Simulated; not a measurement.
Coordination and ¹⁴N quadrupole coupling in SrYSi₄N₇

Cell: a computed structure from the Materials Project (it need not be an observed phase).

Space group P6_3mc (No. 186); a = 6.0615, c = 9.8881 Å, γ = 120.00°.

```csv
site,Wyckoff,site symmetry,x,y,z
Sr,2b,3m.,0.3333,0.6667,0.0814
Y,2b,3m.,0.3333,0.6667,0.4505
Si5,6c,.m.,0.3480,0.1740,0.2598
Si11,2a,3m.,0.0000,0.0000,0.5275
N13,2a,3m.,0.0000,0.0000,0.3367
N15,6c,.m.,0.6942,0.8471,0.5873
N21,6c,.m.,0.5116,0.0231,0.3118
```

One atom of each set is listed.

All values are calculated (DFT, r2SCAN, plane waves and PAW, scalar-relativistic, 500 eV cutoff, Γ-centred 5×5×3 k-points, Fermi–Dirac smearing 0.02 eV), not measured.

Q(¹⁴N) = 20.44 mb.

Task: Order the N environments from the weakest to the strongest quadrupole coupling.
A. N13: 4 Si at 1.89–1.98 Å
B. N21: 2 Si at 1.73 Å, angle 114°; also 1 Y at 2.32 Å, 2 Sr at 2.95–3.12 Å
C. N15: 2 Si at 1.71–1.72 Å, angle 118°; also 1 Y at 2.33 Å, 2 Sr at 3.03 Å

Result: A (0.274 MHz, η = 0.00), C (1.39 MHz, η = 0.05), B (1.69 MHz, η = 0.15).

An axis of threefold or higher order runs through N13, so V_zz lies along it and η is zero. At N21 V_zz runs parallel to the line that joins its two neighbours (within 1°). Like point charges on the first shell alone (each adding as 1/d³) would give another order (N13 < N21 < N15): the covalent part of each bond and the atoms beyond the first shell count as well.

Timing: the run behind this (26 atoms in its input) took 43 s of wall time on one thread of Intel Xeon 6975P-C (Granite Rapids). Command: `dft run input.yaml --threads 1 --pin off --max-ram 2560MiB --backend cpu --events-out ev --progress --plain --runs-dir out`. The host was shared, and the program was a development build.
